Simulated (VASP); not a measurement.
# HfS2 (P-3m1) in VASP: single point with HSE06

Aim: the single point of HfS2 with HSE06.

Program: VASP 6.6.1. These are calculated values, not measurements. Logs are shortened: lines on timing, memory, paths and dates and some standing lists are left out, and cuts for length are marked.

## 1. The cell of the first run

Symmetry: P-3m1, No. 164, trigonal system. The conventional cell has a = 3.640 Å, b = 3.640 Å, c = 6.056 Å, α = 90.00°, β = 90.00°, γ = 120.00°. Hf (site symmetry -3m) has 6 S at 2.54 Å within 3.4 Å. S (site symmetry 3m) has 3 Hf at 2.54 Å within 3.4 Å.

## 2. Single point, HSE06

POSCAR

```
HfS2
1.0
    3.6396641800      0.0000000000      0.0000000000
   -1.8198320900      3.1520416411      0.0000000000
    0.0000000000      0.0000000000      6.0555624700
Hf S
1 2
Direct
    0.0000000000      0.0000000000      0.0000000000
    0.3333333333      0.6666666667      0.2360479500
    0.6666666667      0.3333333333      0.7639520500
```

INCAR.step1

```
SYSTEM = HfS2
PREC = Accurate
ENCUT = 400
EDIFF = 1E-5
ISMEAR = 0
SIGMA = 0.01
LREAL = .FALSE.
LASPH = .TRUE.
NELM = 120
ALGO = Normal
ISIF = 2
LWAVE = .TRUE.
LCHARG = .FALSE.
GGA = PE
NBANDS = 18
GGA_COMPAT = .FALSE.
LUSENCCL = .FALSE.
```

INCAR.step2

```
SYSTEM = HfS2
PREC = Accurate
ENCUT = 400
EDIFF = 1E-6
ISMEAR = 0
SIGMA = 0.01
LREAL = .FALSE.
LASPH = .TRUE.
NELM = 120
ALGO = Normal
ISIF = 2
LWAVE = .FALSE.
LCHARG = .FALSE.
GGA = PE
LHFCALC = .TRUE.
HFSCREEN = 0.2079
PRECFOCK = Normal
ISTART = 1
NBANDS = 18
GGA_COMPAT = .FALSE.
LUSENCCL = .FALSE.
```

KPOINTS

```
Automatic mesh
0
G
  5 5 3
  0 0 0
```

Potentials or basis: VASP PAW PBE potentials, release 64 (Hf_pv, S).

Launch:

```console
$ cat potpaw_PBE.64/Hf_pv/POTCAR potpaw_PBE.64/S/POTCAR > POTCAR
$ cp INCAR.step1 INCAR
$ mpirun -np 1 vasp_std > vasp.out
$ cp INCAR.step2 INCAR
$ mpirun -np 1 vasp_std > vasp.out
```

OUTCAR:

```text
SYSTEM = HfS2
   PREC = Accurate
   ENCUT = 400
   EDIFF = 1E-6
   ISMEAR = 0
   LREAL = .FALSE.
   LASPH = .TRUE.
   NELM = 120
   ISIF = 2
   GGA = PE
   LHFCALC = .TRUE.
   HFSCREEN = 0.2079
   PRECFOCK = Normal
   ISTART = 1

 ion  position               nearest neighbor table
   1  0.000  0.000  0.000-   2 2.54   3 2.54   2 2.54   3 2.54   3 2.54   2 2.54
   2  0.333  0.667  0.236-   1 2.54   1 2.54   1 2.54
   3  0.667  0.333  0.764-   1 2.54   1 2.54   1 2.54

  LATTYP: Found a hexagonal cell.
 ALAT       =     3.6396641800
 C/A-ratio  =     1.6637695596

  Lattice vectors:

 A1 = (   3.6396641800,   0.0000000000,   0.0000000000)
 A2 = (  -1.8198320900,   3.1520416411,   0.0000000000)
 A3 = (   0.0000000000,   0.0000000000,   6.0555624700)

Analysis of symmetry for initial positions (statically):
=====================================================================
 Subroutine PRICEL returns:
 Original cell was already a primitive cell.

 Routine SETGRP: Setting up the symmetry group for a
 hexagonal supercell.

 Subroutine GETGRP returns: Found 12 space group operations
 (whereof 12 operations were pure point group operations)
 out of a pool of 24 trial point group operations.

The static configuration has the point symmetry D_3d.

Analysis of symmetry for dynamics (positions and initial velocities):
=====================================================================
 Subroutine PRICEL returns:
 Original cell was already a primitive cell.

 Routine SETGRP: Setting up the symmetry group for a
 hexagonal supercell.

 Subroutine GETGRP returns: Found 12 space group operations
 (whereof 12 operations were pure point group operations)
 out of a pool of 24 trial point group operations.

The dynamic configuration has the point symmetry D_3d.

 Subroutine INISYM returns: Found 12 space group operations
 (whereof 12 operations are pure point group operations),
 and found     1 'primitive' translations

----------------------------------------------------------------------------------------

                                     Primitive cell

  volume of cell :      69.4717

  direct lattice vectors                    reciprocal lattice vectors
     3.639664180  0.000000000  0.000000000     0.274750623  0.158627346 -0.000000000
    -1.819832090  3.152041641  0.000000000     0.000000000  0.317254692  0.000000000
     0.000000000  0.000000000  6.055562470     0.000000000 -0.000000000  0.165137426

  length of vectors
     3.639664180  3.639664180  6.055562470     0.317254692  0.317254692  0.165137426

  position of ions in fractional coordinates (direct lattice)
     0.000000000  0.000000000  0.000000000
     0.333333333  0.666666667  0.236047950
     0.666666667  0.333333333  0.763952050

  ion indices of the primitive-cell ions
   primitive index   ion index
                 1           1
                 2           2
                 3           3

----------------------------------------------------------------------------------------

 KPOINTS: Automatic mesh

Automatic generation of k-mesh.
 Grid dimensions read from file:
 generate k-points for:    5    5    3

 Generating k-lattice:

  Cartesian coordinates                     Fractional coordinates (reciprocal lattice)
     0.054950125  0.031725469 -0.000000000     0.200000000  0.000000000  0.000000000
     0.000000000  0.063450938  0.000000000     0.000000000  0.200000000  0.000000000
     0.000000000 -0.000000000  0.055045809     0.000000000  0.000000000  0.333333333

  Length of vectors
     0.063450938  0.063450938  0.055045809

  Shift w.r.t. Gamma in fractional coordinates (k-lattice)
     0.000000000  0.000000000  0.000000000

 Subroutine IBZKPT returns following result:
 ===========================================

 Found     12 irreducible k-points:

 Following reciprocal coordinates:
            Coordinates               Weight
  0.000000  0.000000  0.000000      1.000000
  0.200000  0.000000  0.000000      6.000000
  0.400000  0.000000  0.000000      6.000000
  0.200000  0.200000  0.000000      6.000000
  0.400000  0.200000  0.000000      6.000000
  0.000000  0.000000  0.333333      2.000000
  0.200000  0.000000  0.333333      6.000000
  0.000000  0.200000  0.333333      6.000000
  0.400000  0.000000  0.333333      6.000000
  0.000000  0.400000  0.333333      6.000000
  0.200000  0.200000  0.333333     12.000000
  0.400000  0.200000  0.333333     12.000000
   k-points           NKPTS =     12   k-points in BZ     NKDIM =     75   number of bands    NBANDS=     18
   number of dos      NEDOS =    301   number of ions     NIONS =      3
   total plane-waves  NPLWV =  23040
   dimension x,y,z NGX =    24 NGY =   24 NGZ =   40
   dimension x,y,z NGXF=    48 NGYF=   48 NGZF=   80
   ions per type =               1   2
   NGX,Y,Z   is equivalent  to a cutoff of  10.96, 10.96, 10.98 a.u.
   NGXF,Y,Z  is equivalent  to a cutoff of  21.92, 21.92, 21.96 a.u.
 SYSTEM =  HfS2
   PREC   = accura    normal or accurate (medium, high low for compatibility)
   ISTART =      1    job   : 0-new  1-cont  2-samecut
   ICHARG =      0    charge: 1-file 2-atom 10-const
   ISPIN  =      1    spin polarized calculation?
   LNONCOLLINEAR =      F non collinear calculations
   LSORBIT =      F    spin-orbit coupling
   LASPH  =      T    aspherical Exc in radial PAW
   ENCUT  =  400.0 eV  29.40 Ry    5.42 a.u.   5.94  5.94  9.88*2*pi/ulx,y,z
   NELM   =    120;   NELMIN=  2; NELMDL=  0     # of ELM steps
   EDIFF  = 0.1E-05   stopping-criterion for ELM
   LREAL  =      F    real-space projection
   EDIFFG = 0.1E-04   stopping-criterion for IOM
   NSW    =      0    number of steps for IOM
   IBRION =     -1    ionic relax: 0-MD 1-quasi-New 2-CG
   NFREE  =      0    steps in history (QN), initial steepest desc. (CG)
   ISIF   =      2    stress and relaxation
   ISYM   =      3    0-nonsym 1-usesym 2-fastsym
   POTIM  = 0.5000    time-step for ionic-motion
   TEBEG  =    0.0;   TEEND  =   0.0 temperature during run
   PSTRESS=    0.0 pullay stress
   NELECT =      22.0000    total number of electrons
   NUPDOWN=      -1.0000    fix difference up-down
   EMIN   =  10.00;   EMAX   =-10.00  energy-range for DOS
   EFERMI =   0.00;   METHOD = LEGACY
   ISMEAR =     0;   SIGMA  =   0.01  broadening in eV -4-tet -1-fermi 0-gaus
   EFERMI_NEDOS =   21; number of points for ismear=-14 and -15
   IALGO  =     38    algorithm
   IMIX   =      1    mixing-type and parameters
     AMIX     =   0.40;   BMIX     =  1.00
     AMIX_MAG =   1.60;   BMIX_MAG =  1.00
  volume/ion in A,a.u.               =      23.16       156.27
  Fermi-wavevector in a.u.,A,eV,Ry     =   1.115869  2.108686 16.941474  1.245163
  Thomas-Fermi vector in A             =   2.252478
   LORBIT       =      0    0 simple, 1 ext, 2 COOP (PROOUT), +10 PAW based schemes
   GGA     = PE    functional components
   LHFCALC =     T    Hartree Fock is set to
   PRECFOCK=normal    Normal, Fast or Accurate (Low or Medium for compatibility)
   ENCUT4O =  -1.0   cutoff for four orbital integrals eV
   NKREDX  =     1    reduce k-point grid by
   NKREDY  =     1    reduce k-point grid by
   NKREDZ  =     1    reduce k-point grid by
   AEXX    =    0.2500 exact exchange contribution
   HFSCREEN=    0.2079 screening length (either q_TF or 0.3 A-1)
   HFSCREENC=   0.2079 screening length for correlation (either q_TF or 0.3 A-1)
   ENCUTFOCK=  -1.0 apply spherical cutoff to Coloumb kernel
   IVDW    =     0    specifies the selected vdW correction
   LEPSILON=     F    determine dielectric tensor
   LRPA    =     F    only Hartree local field effects (RPA)
 non-spin polarized calculation
 Gauss-broadening in eV      SIGMA  =   0.01
  energy-cutoff  :      400.00
  volume of cell :       69.47
 maximum number of plane-waves:      1285
 NGX is ok and might be reduce to    24
  NGX = 18; NGY = 18; NGZ = 30

 number of electron      22.0000005 magnetization

 Free energy of the ion-electron system (eV)
  ---------------------------------------------------
  ext. energy  EPLUGINS =         0.00000000
  ---------------------------------------------------
  free energy    TOTEN  =       -26.93920947 eV

  energy without entropy =      -26.93920947  energy(sigma->0) =      -26.93920947

 E-fermi :   2.3943     XC(G=0):  -7.8256

 val. band max:        2.2691313678   @ k =   0.0000   0.0000   0.0000
 cond. band min:       4.3920842424   @ k =   0.0000   0.4000   0.3333
 fundamental gap:      2.1229528746
 Fermi energy:         2.3942507404

 k-point     1 :       0.0000    0.0000    0.0000
  band No.  band energies     occupation
      1     -30.4571      2.00000
      2     -30.3185      2.00000
      3     -30.3185      2.00000
      4     -12.0421      2.00000
      5     -10.2207      2.00000
      6      -2.6962      2.00000
[... 10 lines left out ...]
     17       8.9363      0.00000
     18       9.1551      0.00000

 k-point     2 :       0.2000    0.0000    0.0000
  band No.  band energies     occupation
      1     -30.4424      2.00000
      2     -30.3985      2.00000
      3     -30.3367      2.00000
      4     -11.5638      2.00000
      5     -10.2927      2.00000
      6      -2.1297      2.00000
[... 10 lines left out ...]
     17      10.5200      0.00000
     18      11.2512      0.00000

 k-point     3 :       0.4000    0.0000    0.0000
  band No.  band energies     occupation
      1     -30.5257      2.00000
      2     -30.4180      2.00000
      3     -30.3660      2.00000
      4     -10.7572      2.00000
      5     -10.2929      2.00000
      6      -2.5960      2.00000
[... 10 lines left out ...]
     17      10.8106      0.00000
     18      11.0160      0.00000

 k-point     4 :       0.2000    0.2000    0.0000
  band No.  band energies     occupation
      1     -30.4807      2.00000
      2     -30.4233      2.00000
      3     -30.3814      2.00000
      4     -10.8553      2.00000
      5     -10.3736      2.00000
      6      -1.7270      2.00000
[... 123 lines left out ...]
      4     -10.8017      2.00000
      5     -10.2292      2.00000
      6      -2.7471      2.00000
[... 10 lines left out ...]
     17       9.8352      0.00000
     18      10.1101      0.00000

 k-point    11 :       0.2000    0.2000    0.3333
  band No.  band energies     occupation
      1     -30.4806      2.00000
      2     -30.4233      2.00000
      3     -30.3814      2.00000
      4     -10.7681      2.00000
      5     -10.4677      2.00000
      6      -1.8539      2.00000
[... 10 lines left out ...]
     17      11.4973      0.00000
     18      12.1372      0.00000

 k-point    12 :       0.4000    0.2000    0.3333
  band No.  band energies     occupation
      1     -30.5192      2.00000
      2     -30.4210      2.00000
      3     -30.4110      2.00000
      4     -10.5295      2.00000
      5     -10.2223      2.00000
      6      -2.5063      2.00000
[... 10 lines left out ...]
     17      10.9836      0.00000
     18      11.4421      0.00000

------------------------ aborting loop because EDIFF is reached ----------------------------------------

  FORCE on cell =-STRESS in cart. coord.  units (eV):
  Direction    XX          YY          ZZ          XY          YZ          ZX
  --------------------------------------------------------------------------------------
  -------------------------------------------------------------------------------------
  Total       -0.1527816     -0.1527816      0.0822838      0.0000000      0.0000000      0.0000000
  in kB       -3.5234979     -3.5234979      1.8976541      0.0000000      0.0000000      0.0000000
  external PRESSURE =      -1.7164472 kB  Pullay stress =       0.0000000 kB

 VOLUME and BASIS-vectors are now :
 -----------------------------------------------------------------------------
  energy-cutoff  :      400.00
  volume of cell :       69.47
      direct lattice vectors                 reciprocal lattice vectors
     3.639664180  0.000000000  0.000000000     0.274750623  0.158627346 -0.000000000
    -1.819832090  3.152041641  0.000000000     0.000000000  0.317254692  0.000000000
     0.000000000  0.000000000  6.055562470     0.000000000 -0.000000000  0.165137426

 POSITION                                       TOTAL-FORCE (eV/Angst)
 -----------------------------------------------------------------------------------
      0.00000      0.00000      0.00000        -0.000000      0.000000      0.000000
     -0.00000      2.10136      1.42940        -0.000000      0.000000     -0.100051
      1.81983      1.05068      4.62616         0.000000     -0.000000      0.100051
 -----------------------------------------------------------------------------------
    total drift:                               -0.000000      0.000000     -0.000000

  FREE ENERGIE OF THE ION-ELECTRON SYSTEM (eV)
  ---------------------------------------------------
  free  energy   TOTEN  =       -26.9392094718 eV

  energy  without entropy=      -26.9392094718  energy(sigma->0) =      -26.93920947
```

Run time: 18 min. Hardware: 1 × NVIDIA H100 80GB with 1 thread of AMD EPYC 7R13 (Zen 3), shared host; peak memory 1.3 GiB.

What came out:

- Free energy: -26.9392 eV
- Pressure: -0.2 GPa
- Largest force: 0.100 eV/Å
- Band gap on the k mesh: 2.12 eV (least direct gap 2.88 eV)

Forces on the atoms (eV/Å):
```
Hf   0.000  0.000  0.000
S    0.000  0.000 -0.100
S    0.000  0.000  0.100
```

Stress tensor (GPa, compression positive):
```
-0.35  0.00  0.00
 0.00 -0.35  0.00
 0.00  0.00  0.19
```

Caveat: the PAW data sets were made with another functional, which shifts forces and pressure a little; spin-orbit coupling is left out, which moves the levels of the heavy elements; an odd mesh through Γ misses points on the zone boundary, where band edges can lie; this functional lacks dispersion, which binds the layers, so the pressure and a relaxed spacing across them are unreliable.
